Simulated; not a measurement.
The crystal of HfTe2 (P-3m1), relaxed at this level, has 32.49 Å³/atom and no gap on the mesh:

```cif
data_structure
_symmetry_space_group_name_H-M 'P-3m1'
_symmetry_Int_Tables_number 164
_cell_length_a 4.0051
_cell_length_b 4.0051
_cell_length_c 7.0164
_cell_angle_alpha 90.000
_cell_angle_beta 90.000
_cell_angle_gamma 120.000
_cell_volume 97.47
loop_
_atom_site_label
_atom_site_type_symbol
_atom_site_symmetry_multiplicity
_atom_site_Wyckoff_symbol
_atom_site_fract_x
_atom_site_fract_y
_atom_site_fract_z
_atom_site_occupancy
Hf1 Hf 1 a 0.00000 0.00000 0.00000 1
Te1 Te 2 d 0.33333 0.66667 0.24770 1
```

Cells of 12 atoms of this composition were thrown in at random at the volumes given and pushed apart as soft spheres, like charges further apart, which can already order a small cell. Each cell was relaxed without symmetry on coarser meshes and computed once more; the crystal stands on its own mesh of 12×12×6. Computed with DFT r2SCAN, scalar-relativistic, plane waves, PAW.

Settings: cutoff 500 eV, Γ-centred mesh 3×3×3 on the computed 12-atom cell, Gaussian smearing of 0.10 eV; no spin polarisation.

The relaxation ran on 2×2×2 (shifted) k points with a smearing of 0.1 eV.

**Question.** Where do the relaxations end?

**Answer.** One draw a row:

| start V/V(crystal) | E − E(crystal) (meV/atom) | final V/V(crystal) | gap on mesh (eV) | space group at 0.1 Å | P (GPa) | largest force (eV/Å) | relaxation |
| --- | --- | --- | --- | --- | --- | --- | --- |
| 1.08 | 305 | 0.948 | 0.00 | n/a | 0.1 | 0.42 | stopped early |
| 1.25 | 234 | 0.997 | 0.16 | n/a | 0.2 | 0.22 | stopped early |

The k mesh is coarse. Spin-orbit coupling is left out, which matters for the bands of heavy elements. An odd mesh misses points on the zone edge, so a gap read on it can be too wide.

Cost: 4 runs of about 64 core-minutes in all (earlier runs that led there not counted), on Arm Neoverse V1 (shared hosts).